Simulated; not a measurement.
Geometry optimisation: input, command and trajectory.

```yaml
crystal:
  lattice:
    - [3.2571228058, 0.0, 0.0]
    - [0.0, 3.2571228058, 0.0]
    - [0.0, 0.0, 3.2608911677]
  atoms:
    - { symbol: Zr, position: [0.5, 0.5, 0.5] }
    - { symbol: Rh, position: [0.0, 0.0, 0.0] }
basis:
  ecutwfc: 420
kpoints:
  mp_grid: { grid: [14, 14, 14] }
hamiltonian:
  xc: pbesol
scf:
  occupations: { method: gaussian, width: 0.1 }
output:
  forces: true
  stress: true
  eigenvalues: true
relax:
  adjacent_minimum: "off"
  f_tol: 0.01
  max_steps: 60
  cell: { stress_tol: 0.1 }
```

```bash
dft run input.yaml --threads 1 --pin off --max-ram 2560MiB --backend cpu --events-out ev --progress --plain --runs-dir out
```

Level of theory: DFT PBEsol, scalar-relativistic, plane waves, PAW.

Of 9 frames 8 are shown, positions in Å and forces in eV/Å; the SCF threshold varies from step to step. Steps run on the plane waves of an earlier cell, with a Pulay correction in the pressure. The basis is chosen afresh for the last frame, the zero of the energies, and at times for earlier ones too; energy and pressure can step there, also at an unchanged geometry. Where two frames share a geometry here, they differ by under 2 meV/atom and 0.3 GPa. The mark taken_back stands on steps that the optimiser undid.

```xyz
2
Lattice="3.2571 0.0000 0.0000 0.0000 3.2571 0.0000 0.0000 0.0000 3.2609" Properties=species:S:1:pos:R:3:forces:R:3 pbc="T T T" step=1 free_energy_over_end_meV_per_atom=1.41 pressure_GPa=-0.77
Zr    1.6286    1.6286    1.6304    0.0000    0.0000    0.0000
Rh    0.0000    0.0000    0.0000    0.0000    0.0000    0.0000
2
Lattice="3.2408 0.0000 0.0000 0.0000 3.2408 0.0000 0.0000 0.0000 3.2477" Properties=species:S:1:pos:R:3:forces:R:3 pbc="T T T" step=2 free_energy_over_end_meV_per_atom=2.08 pressure_GPa=1.79 taken_back
Zr    1.6204    1.6204    1.6239    0.0000    0.0000    0.0000
Rh    0.0000    0.0000    0.0000    0.0000    0.0000    0.0000
2
Lattice="3.2509 0.0000 0.0000 0.0000 3.2509 0.0000 0.0000 0.0000 3.2593" Properties=species:S:1:pos:R:3:forces:R:3 pbc="T T T" step=3 free_energy_over_end_meV_per_atom=1.20 pressure_GPa=-0.01
Zr    1.6254    1.6254    1.6297    0.0000    0.0000    0.0000
Rh    0.0000    0.0000    0.0000    0.0000    0.0000    0.0000
2
Lattice="3.2478 0.0000 0.0000 0.0000 3.2478 0.0000 0.0000 0.0000 3.2643" Properties=species:S:1:pos:R:3:forces:R:3 pbc="T T T" step=4 free_energy_over_end_meV_per_atom=1.16 pressure_GPa=0.07
Zr    1.6239    1.6239    1.6322    0.0000    0.0000    0.0000
Rh    0.0000    0.0000    0.0000    0.0000    0.0000    0.0000
2
Lattice="3.2410 0.0000 0.0000 0.0000 3.2410 0.0000 0.0000 0.0000 3.2766" Properties=species:S:1:pos:R:3:forces:R:3 pbc="T T T" step=5 free_energy_over_end_meV_per_atom=0.98 pressure_GPa=0.14
Zr    1.6205    1.6205    1.6383    0.0000    0.0000    0.0000
Rh    0.0000    0.0000    0.0000    0.0000    0.0000    0.0000
2
Lattice="3.2285 0.0000 0.0000 0.0000 3.2285 0.0000 0.0000 0.0000 3.3019" Properties=species:S:1:pos:R:3:forces:R:3 pbc="T T T" step=6 free_energy_over_end_meV_per_atom=0.39 pressure_GPa=0.15
Zr    1.6143    1.6143    1.6510    0.0000    0.0000    0.0000
Rh    0.0000    0.0000    0.0000    0.0000    0.0000    0.0000
2
Lattice="3.1593 0.0000 0.0000 0.0000 3.1593 0.0000 0.0000 0.0000 3.4446" Properties=species:S:1:pos:R:3:forces:R:3 pbc="T T T" step=7 free_energy_over_end_meV_per_atom=7.07 pressure_GPa=0.01 taken_back
Zr    1.5797    1.5797    1.7223    0.0000    0.0000    0.0000
Rh    0.0000    0.0000    0.0000    0.0000    0.0000    0.0000
2
Lattice="3.2164 0.0000 0.0000 0.0000 3.2164 0.0000 0.0000 0.0000 3.3295" Properties=species:S:1:pos:R:3:forces:R:3 pbc="T T T" step=9 free_energy_over_end_meV_per_atom=0.00 pressure_GPa=-0.01
Zr    1.6082    1.6082    1.6647    0.0000    0.0000    0.0000
Rh    0.0000    0.0000    0.0000    0.0000    0.0000    0.0000
```

It took 110 s on 1 thread of Arm Neoverse V1 (shared host), peak memory 0.5 GiB.